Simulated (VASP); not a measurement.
Crystal: TiO.

```xyz
6
Lattice="4.9891 0.0000 0.0000 -2.4945 4.3207 0.0000 0.0000 0.0000 2.8733" Properties=species:S:1:pos:R:3 pbc="T T T"
Ti    0.0000    0.0000    0.0000
Ti    0.0000    2.8805    1.4367
Ti    2.4945    1.4402    1.4367
O    -0.9839    1.7043    0.0000
O     1.9679    0.0000    0.0000
O     1.5106    2.6164    0.0000
```

The cell comes from a database or a generator and needn't be the stable form of this composition.

| Property | Result |
| --- | --- |
| Program | VASP 6.6.1 |
| Task | single point |
| Functional | PBE |
| Potentials or basis | VASP PAW PBE potentials, release 64 (Ti_sv, O) |
| Cutoff | 520 eV |
| k mesh | 6 × 6 × 9 |
| Occupations | fermi-dirac, width 0.05 eV |
| Spin | no spin polarisation |

On this cell: pressure 3.2 GPa; largest force under 0.003 eV/Å; band gap on the k mesh none (metal or under the smearing width).

The same run follows on a disturbed copy (atoms moved at random, drawn with an rms of 0.05 Å):

```
CELL_PARAMETERS angstrom
4.98909 0.00000 0.00000
-2.49454 4.32068 0.00000
0.00000 0.00000 2.87331
ATOMIC_POSITIONS crystal
Ti 0.99533 0.99035 0.01730
Ti 0.31918 0.65407 0.49283
Ti 0.65687 0.32189 0.49514
O 0.00276 0.39350 0.00351
O 0.38962 0.99689 0.00590
O 0.60371 0.60242 0.99614
```

What does the disturbed cell give?

The energy (extrapolated to zero smearing) moves by +10.9 meV/atom; pressure 3.9 GPa; largest force 0.940 eV/Å; band gap on the k mesh none (metal or under the smearing width).

Forces on the atoms (eV/Å):
```
Ti  -0.266  0.383 -0.411
Ti   0.611  0.527  0.482
Ti   0.163  0.403  0.337
O   -0.436 -0.657 -0.220
O    0.138 -0.286 -0.266
O   -0.209 -0.370  0.077
```

Stress tensor (GPa, compression positive):
```
4.12 1.50 0.30
1.50 4.40 0.44
0.30 0.44 3.03
```

Caveats: semilocal functionals often make such compounds metallic where correlation or magnetic order opens a gap, which also shifts bond lengths.

Time and hardware: of two timed runs behind this (PBE single point; inputs of 6 atoms), the shorter took 84 s of wall time and the longer 6.8 min, on one MPI rank of Intel Xeon Platinum 8488C (Sapphire Rapids). Launch command: `mpirun -np 1 vasp_std > vasp.out`. The hosts were shared with other jobs, which can slow a run.
